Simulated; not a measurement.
# SnS2 (Berndtite-2T) (P-3m1): a series of runs

One crystal, SnS2 (Berndtite-2T), is run at these levels: PBEsol; tasks: single point, equation of state.

All numbers are computed with an electronic-structure code; they aren't measurements. Logs are shortened: lines on timing, memory, paths and dates and some standing lists are left out, and cuts for length are marked.

## 1. Starting point

Symmetry: P-3m1, No. 164, trigonal system. The conventional cell has a = 3.639 Å, b = 3.639 Å, c = 5.868 Å, α = 90.00°, β = 90.00°, γ = 120.00°. Sn (site symmetry -3m) has 6 S at 2.56 Å as nearest neighbours. Around S (site symmetry 3m) lie 3 Sn at 2.56 Å.

## 2. Single point, PBEsol, 21.09 Å³/atom (volume scaled by 0.94)

Contents of input.yaml:

```yaml
crystal:
  lattice:
    - [3.5647138496, 0.0, 0.0]
    - [-1.7823569248, 3.087132751, 0.0]
    - [0.0, 0.0, 5.7482112859]
  atoms:
    - { symbol: Sn, position: [0.0, 0.0, 0.0] }
    - { symbol: S, position: [0.6666666667, 0.3333333333, 0.75] }
    - { symbol: S, position: [0.3333333333, 0.6666666667, 0.25] }
kpoints:
  mp_grid: { grid: [8, 8, 5] }
scf:
  occupations: { method: fermi_dirac, width: 0.05 }
hamiltonian:
  xc: pbesol
  pseudopotentials: { kind: all_electron, lapw: { basis_error: 0.002 } }
output:
  forces: true
  stress: true
  eigenvalues: true
```

Potentials or basis: all-electron LAPW, scalar-relativistic.

Run with:

```bash
> dft run input.yaml --threads 2 --pin off --max-ram 6144MiB --backend cpu --events-out ev --progress --plain --runs-dir out
```

Log:

```text
Warning: RAYON_NUM_THREADS=2 ignored (pool sized by the plan → 2); use --threads N
LAPW: plane waves up to 7.749 Å⁻¹, error target 2.0e-3 eV per atom; small_component_spin mean_spin; S in spheres of 1.089 Å, 14 of its electrons in bands, Dirac shells []; Sn in spheres of 1.421 Å, 22 of its electrons in bands, Dirac shells [] (how accurate: hamiltonian.pseudopotentials.lapw.basis_error, Limitations)
Engine: dft, aarch64-unknown-linux-gnu
Pseudopotentials: kind: all_electron
Pseudopotential: Sn, LAPW, valence charge 22, lapw/all_electron/scalar/gaussian/Sn, Koelling and Harmon's equation, gaussian nucleus
Pseudopotential: S, LAPW, valence charge 14, lapw/all_electron/scalar/gaussian/S, Koelling and Harmon's equation, gaussian nucleus
Functional definition: PBEsol
  exchange = pbesol_x
  correlation = pbesol_c
Crystal: 3 atoms, lattice volume = 63.258 Å³
Basis set: ecut = 228.75217965556925 eV, 525 PW (Γ), exchange–correlation at level 2
Bands: 30, of which v1, the nominal top of the filled ones, is band 25 counted from 1 (24 counted from 0)
Symmetry: 12 space group operations
Space group: P-3m1 (ITA 164), of the structure as read, at distance tolerance 4.0e-5 Å
k-points: 40 of 320
Non-local potential: Sn, projectors of the file, none
Non-local potential: S, projectors of the file, none
Initial density: superposition of atomic densities (chi_scale 0.1, normalization cell, long waves kept (reshape's long-wave potential 0.14 eV rms))
Initial wavefunctions: plane waves of lowest kinetic energy (no species holds an atomic orbital)
Functional: x = pbesol(κ = 0.804, μ = 0.12345679012345678), c = pbesol(β = 0.046)
iter 1 solved again at ethr=2.52e-3 eV; its pass at ethr=1.00e-1 eV (dr2=1.26e0 eV) is discarded
SCF iter   1: F=—  HF=-189707.725795 eV  |F-HF|=—  |Δ(HF+E_count)|=         —  Δρ=3.73e-2  dr2=1.26e0  ethr=2.52e-3  ⟨swp⟩=2.0  Hψ=8261  notcnv=0
preconditioner: auto → Resta (q_TF=auto, 2.623 Å⁻¹)  ε∞=3.1  [insulator: Δε(μ)=2.055 eV  Ē_g=16.454 eV  σ=0.050 eV  W_gap=1.00  n_scr=22 (ndim 8)  ℏωp=23.8 eV  f_vac=0.063  D(μ)=0.00/eV (n_scr^D=0)  ε∞_Penn≈3.1]
SCF iter   2: F=—  HF=-189707.264241 eV  |F-HF|=—  |Δ(HF+E_count)|=   4.62e-1  Δρ=1.59e-2  dr2=1.82e-1  ethr=2.52e-3  ⟨swp⟩=3.0  Hψ=3533  notcnv=0
SCF iter   3: F=—  HF=-189707.223241 eV  |F-HF|=—  |Δ(HF+E_count)|=   4.10e-2  Δρ=6.94e-3  dr2=3.42e-2  ethr=3.63e-4  ⟨swp⟩=2.0  Hψ=3440  notcnv=0
iter 4 solved again at ethr=2.91e-6 eV; its pass at ethr=6.84e-5 eV (dr2=1.46e-3 eV) is discarded
SCF iter   4: F=—  HF=-189707.220933 eV  |F-HF|=—  |Δ(HF+E_count)|=         —  Δρ=1.43e-3  dr2=1.44e-3  ethr=2.91e-6  ⟨swp⟩=2.0  Hψ=5835  notcnv=0
the basis was enlarged: its passes take 1.9 MiB over the memory plan, 2 of 2 planned eigensolver slots
SCF iter   5: F=—  HF=-189707.220855 eV  |F-HF|=—  |Δ(HF+E_count)|=   7.86e-5  Δρ=3.55e-4  dr2=8.23e-5  ethr=2.87e-6  ⟨swp⟩=2.3  Hψ=3255  notcnv=0
SCF iter   6: F=—  HF=-189707.220917 eV  |F-HF|=—  |Δ(HF+E_count)|=   6.26e-5  Δρ=1.47e-4  dr2=1.41e-5  ethr=1.65e-7  ⟨swp⟩=3.0  Hψ=3360  notcnv=0
SCF iter   7: F=—  HF=-189707.220941 eV  |F-HF|=—  |Δ(HF+E_count)|=   2.42e-5  Δρ=3.17e-5  dr2=9.82e-7  ethr=2.81e-8  ⟨swp⟩=3.0  Hψ=3467  notcnv=0
SCF iter   8: F=-189707.220944 eV  HF=-189707.220944 eV  |F-HF|=9.42e-8  |Δ(HF+E_count)|=   2.05e-6  Δρ=8.49e-6  dr2=6.60e-8  ethr=1.96e-9  ⟨swp⟩=3.0  Hψ=3559  notcnv=0
SCF 1 converged in 8 iterations: F = -189707.220944 eV  dr2 = 6.60e-8
SCF converged after 8 iterations
Free energy (F): -189707.220944 eV
Harris-Foulkes:  -189707.220944 eV  (|F-HF|=9.42e-8)
Internal energy: -189707.220944 eV  (E = F + TS)
E sigma→0 (E₀):  -189707.220944 eV
Entropy (-TS):   -0.000000 eV (-0.000 meV/atom)
Fermi energy:    9.996867 eV
--- Per-component energies (eV) ---
  E_band       = -3201.215182
  E_kinetic    = 198480.713931
  E_xc         = -5785.720156
  E_electrostatic = -382402.214719  (all electrons and nuclei)
  E_smearing   = -0.000000  (= −TS)
  E_closure    = 0.000000  (closes the sum)
  E_atoms      = -189693.124775  (free atoms, spherical and without spin; not in F)
  Σ components = -189707.220944   (vs F -189707.220944, Δ=0.00e0)
  Basis errors (estimates in eV, not in F): energy 9.7e-4 per atom: plane waves 8.9e-4 (5.2e-4 summed), levels above the bands 1.2e-62, relativity 7.7e-8, radial functions 7.9e-5, core shells 2.8e-8; eigenvalues (radial functions only) 4.9e-6; not estimated: angular momenta, meshes, grids; target (lapw.basis_error) 2.0e-3; muffin-tin radii S 1.089 Å, Sn 1.421 Å
--- Forces (eV/Å), atoms counted from 1 ---
  atom   1  Sn    -0.00000000    -0.00000000     0.00000000
  atom   2  S     -0.00000000     0.00000000    -0.77178545
  atom   3  S      0.00000000    -0.00000000     0.77178545
  max |Σ_I F_I| component: 2.31e-18 eV/Å
--- Stress (GPa, compression-positive) ---
        7.430581       0.000000       0.000000
        0.000000       7.430581      -0.000000
        0.000000       0.000000       6.984371
  P = ⅓ Tr σ = 7.2818 GPa (72.818 kbar)
--- Band table (eV; the first three rows and the last of 40) ---
  k-point 0: bands = ["-194.8513", "-194.8513", "-139.9163", "-139.9163", "-139.9163", "-139.9163", "-139.8753", "-139.8753", "-119.4311", "-75.2827", "-75.2827", "-75.2745", "-11.7375", "-11.7375", "-11.6755", "-11.6385", "-11.6385", "-5.1744", "-2.7936", "3.3149", "8.5118", "8.5118", "8.8368", "8.8368", "9.2475", "11.5249", "12.7978", "14.7148", "14.7148", "18.0605"]
  k-point 1: bands = ["-194.8513", "-194.8513", "-139.9163", "-139.9163", "-139.9163", "-139.9163", "-139.8753", "-139.8753", "-119.4311", "-75.2827", "-75.2827", "-75.2745", "-11.7375", "-11.7375", "-11.6754", "-11.6385", "-11.6385", "-5.1159", "-2.9438", "3.6917", "8.4541", "8.4717", "8.4717", "8.8979", "8.8979", "12.0549", "12.8446", "14.6066", "14.6066", "18.1022"]
  k-point 2: bands = ["-194.8513", "-194.8513", "-139.9163", "-139.9163", "-139.9163", "-139.9163", "-139.8753", "-139.8753", "-119.4311", "-75.2827", "-75.2827", "-75.2745", "-11.7375", "-11.7375", "-11.6752", "-11.6385", "-11.6385", "-5.0067", "-3.1897", "4.4929", "7.2562", "8.4245", "8.4245", "8.9801", "8.9801", "12.6227", "12.9224", "14.4427", "14.4427", "18.0356"]
  k-point 39: bands = ["-194.8513", "-194.8513", "-139.9163", "-139.9163", "-139.9163", "-139.9163", "-139.8753", "-139.8753", "-119.4311", "-75.2835", "-75.2833", "-75.2744", "-11.7986", "-11.7455", "-11.6568", "-11.6227", "-11.6026", "-2.4729", "-2.1605", "1.7742", "4.5368", "4.9185", "5.7263", "8.5449", "8.8309", "12.3043", "14.6550", "14.8770", "16.3964", "17.0554"]
```

It took 7.6 s on 2 threads of Arm Neoverse V1, shared host; peak memory 0.34 GiB.

What came out:

```yaml
Free_energy: -189707.2209 eV
Pressure: 7.3 GPa
Largest_force: 0.772 eV/Å
Band_gap_on_the_k_mesh: 1.51 eV, indirect (least direct gap 2.01 eV)
```

Caveat: spin-orbit coupling is left out, which moves the levels of the heavy elements; an odd mesh through Γ misses points on the zone boundary, where band edges often lie; this functional lacks dispersion, which binds the layers, so the pressure and a relaxed spacing across them are unreliable.

## 3. Single point, PBEsol, 21.53 Å³/atom (volume scaled by 0.96)

Changes to input.yaml since step 2:

```diff
@@ -2,5 +2,5 @@
   lattice:
-    - [3.5647138496, 0.0, 0.0]
-    - [-1.7823569248, 3.087132751, 0.0]
-    - [0.0, 0.0, 5.7482112859]
+    - [3.5898182954, 0.0, 0.0]
+    - [-1.7949091477, 3.1088738388, 0.0]
+    - [0.0, 0.0, 5.7886929809]
   atoms:
```

Potentials or basis: all-electron LAPW, scalar-relativistic.

Run with:

```bash
> dft run input.yaml --threads 2 --pin off --max-ram 6144MiB --backend cpu --events-out ev --progress --plain --runs-dir out
```

Run time: 7.5 s. Hardware: 2 threads of Arm Neoverse V1, shared host; peak memory 0.34 GiB.

It converged, with:

* Free energy: -189707.2724 eV
* Pressure: 5.0 GPa
* Largest force: 0.528 eV/Å
* Band gap on the k mesh: 1.46 eV, indirect (least direct gap 1.96 eV)

Caveat: spin-orbit coupling is left out, which moves the levels of the heavy elements; an odd mesh through Γ misses points on the zone boundary, where band edges often lie; this functional lacks dispersion, which binds the layers, so the pressure and a relaxed spacing across them are unreliable.

## 4. Single point, PBEsol, 21.98 Å³/atom (volume scaled by 0.98)

Changes to input.yaml since step 3:

```diff
@@ -2,5 +2,5 @@
   lattice:
-    - [3.5898182954, 0.0, 0.0]
-    - [-1.7949091477, 3.1088738388, 0.0]
-    - [0.0, 0.0, 5.7886929809]
+    - [3.6145764453, 0.0, 0.0]
+    - [-1.8072882227, 3.1303150256, 0.0]
+    - [0.0, 0.0, 5.828616263]
   atoms:
```

Run with:

```bash
> dft run input.yaml --threads 2 --pin off --max-ram 6144MiB --backend cpu --events-out ev --progress --plain --runs-dir out
```

Wall time 7.6 s (2 threads of Arm Neoverse V1, shared host); peak memory 0.34 GiB.

Results (log left out):

- Free energy: -189707.3057 eV
- Pressure: 3.0 GPa
- Largest force: 0.303 eV/Å
- Band gap on the k mesh: 1.42 eV, indirect (least direct gap 1.91 eV)

Caveat: spin-orbit coupling is left out, which moves the levels of the heavy elements; an odd mesh through Γ misses points on the zone boundary, where band edges often lie; this functional lacks dispersion, which binds the layers, so the pressure and a relaxed spacing across them are unreliable.

## 5. Single point, PBEsol, 22.43 Å³/atom

Changes to input.yaml since step 4:

```diff
@@ -2,5 +2,5 @@
   lattice:
-    - [3.6145764453, 0.0, 0.0]
-    - [-1.8072882227, 3.1303150256, 0.0]
-    - [0.0, 0.0, 5.828616263]
+    - [3.639, 0.0, 0.0]
+    - [-1.8195, 3.1514664444, 0.0]
+    - [0.0, 0.0, 5.868]
   atoms:
```

Run with:

```bash
> dft run input.yaml --threads 2 --pin off --max-ram 6144MiB --backend cpu --events-out ev --progress --plain --runs-dir out
```

It took 7.6 s on 2 threads of Arm Neoverse V1, shared host; peak memory 0.34 GiB.

Results (log left out):

* Free energy: -189707.3229 eV
* Pressure: 1.2 GPa
* Largest force: 0.097 eV/Å
* Band gap on the k mesh: 1.37 eV, indirect (least direct gap 1.87 eV)

Caveat: spin-orbit coupling is left out, which moves the levels of the heavy elements; an odd mesh through Γ misses points on the zone boundary, where band edges often lie; this functional lacks dispersion, which binds the layers, so the pressure and a relaxed spacing across them are unreliable.

## 6. Single point, PBEsol, 22.88 Å³/atom (volume scaled by 1.02)

Changes to input.yaml since step 5:

```diff
@@ -2,5 +2,5 @@
   lattice:
-    - [3.639, 0.0, 0.0]
-    - [-1.8195, 3.1514664444, 0.0]
-    - [0.0, 0.0, 5.868]
+    - [3.6631000401, 0.0, 0.0]
+    - [-1.83155002, 3.1723376913, 0.0]
+    - [0.0, 0.0, 5.9068620597]
   atoms:
```

Potentials or basis: all-electron LAPW, scalar-relativistic.

Run with:

```bash
> dft run input.yaml --threads 2 --pin off --max-ram 6144MiB --backend cpu --events-out ev --progress --plain --runs-dir out
```

It took 7.4 s on 2 threads of Arm Neoverse V1, shared host; peak memory 0.33 GiB.

It converged, with:

```
Free energy            : -189707.3256 eV
Pressure               : -0.5 GPa
Largest force          : 0.093 eV/Å
Band gap on the k mesh : 1.33 eV, indirect (least direct gap 1.76 eV)
```

Caveat: spin-orbit coupling is left out, which moves the levels of the heavy elements; an odd mesh through Γ misses points on the zone boundary, where band edges often lie; this functional lacks dispersion, which binds the layers, so the pressure and a relaxed spacing across them are unreliable.

## 7. Single point, PBEsol, 23.33 Å³/atom (volume scaled by 1.04)

Changes to input.yaml since step 6:

```diff
@@ -2,5 +2,5 @@
   lattice:
-    - [3.6631000401, 0.0, 0.0]
-    - [-1.83155002, 3.1723376913, 0.0]
-    - [0.0, 0.0, 5.9068620597]
+    - [3.6868870705, 0.0, 0.0]
+    - [-1.8434435353, 3.192937864, 0.0]
+    - [0.0, 0.0, 5.9452193816]
   atoms:
```

Run with:

```bash
> dft run input.yaml --threads 2 --pin off --max-ram 6144MiB --backend cpu --events-out ev --progress --plain --runs-dir out
```

It took 7.5 s on 2 threads of Arm Neoverse V1, shared host; peak memory 0.33 GiB.

The run converged. Its results:

```
Free energy            : -189707.3156 eV
Pressure               : -1.9 GPa
Largest force          : 0.268 eV/Å
Band gap on the k mesh : 1.29 eV, indirect (least direct gap 1.65 eV)
```

Caveat: spin-orbit coupling is left out, which moves the levels of the heavy elements; an odd mesh through Γ misses points on the zone boundary, where band edges often lie; this functional lacks dispersion, which binds the layers, so the pressure and a relaxed spacing across them are unreliable.

## 8. Single point, PBEsol, 23.78 Å³/atom (volume scaled by 1.06)

Changes to input.yaml since step 7:

```diff
@@ -2,5 +2,5 @@
   lattice:
-    - [3.6868870705, 0.0, 0.0]
-    - [-1.8434435353, 3.192937864, 0.0]
-    - [0.0, 0.0, 5.9452193816]
+    - [3.7103710608, 0.0, 0.0]
+    - [-1.8551855304, 3.2132755961, 0.0]
+    - [0.0, 0.0, 5.983088042]
   atoms:
```

Run with:

```bash
> dft run input.yaml --threads 2 --pin off --max-ram 6144MiB --backend cpu --events-out ev --progress --plain --runs-dir out
```

Run time: 7.5 s. Hardware: 2 threads of Arm Neoverse V1, shared host; peak memory 0.33 GiB.

The run converged. Its results:

```yaml
Free_energy: -189707.2940 eV
Pressure: -3.2 GPa
Largest_force: 0.428 eV/Å
Band_gap_on_the_k_mesh: 1.25 eV, indirect (least direct gap 1.55 eV)
```

Caveat: spin-orbit coupling is left out, which moves the levels of the heavy elements; an odd mesh through Γ misses points on the zone boundary, where band edges often lie; this functional lacks dispersion, which binds the layers, so the pressure and a relaxed spacing across them are unreliable.

## 9. Equation of state, PBEsol

Potentials or basis: all-electron LAPW, scalar-relativistic.

No new run: the results of the series are fitted here.

What came out:

```
Equilibrium volume                        : 22.75 Å³/atom
Bulk modulus at fixed shape and positions : 80 GPa
Pressure derivative of the bulk modulus   : 4.7
```

Energy against volume, from the lowest point:
```
volume (Å³/atom)  energy (meV/atom)
          21.086              34.90
          21.535              17.76
          21.983               6.65
          22.432               0.93
          22.880               0.00
          23.329               3.36
          23.778              10.56
```

Caveat: the cell was scaled at fixed shape and fractional positions, which overstates the stiffness of a crystal with free parameters, most of all of layers and chains; this functional lacks dispersion, which binds the layers, so the pressure and a relaxed spacing across them are unreliable.
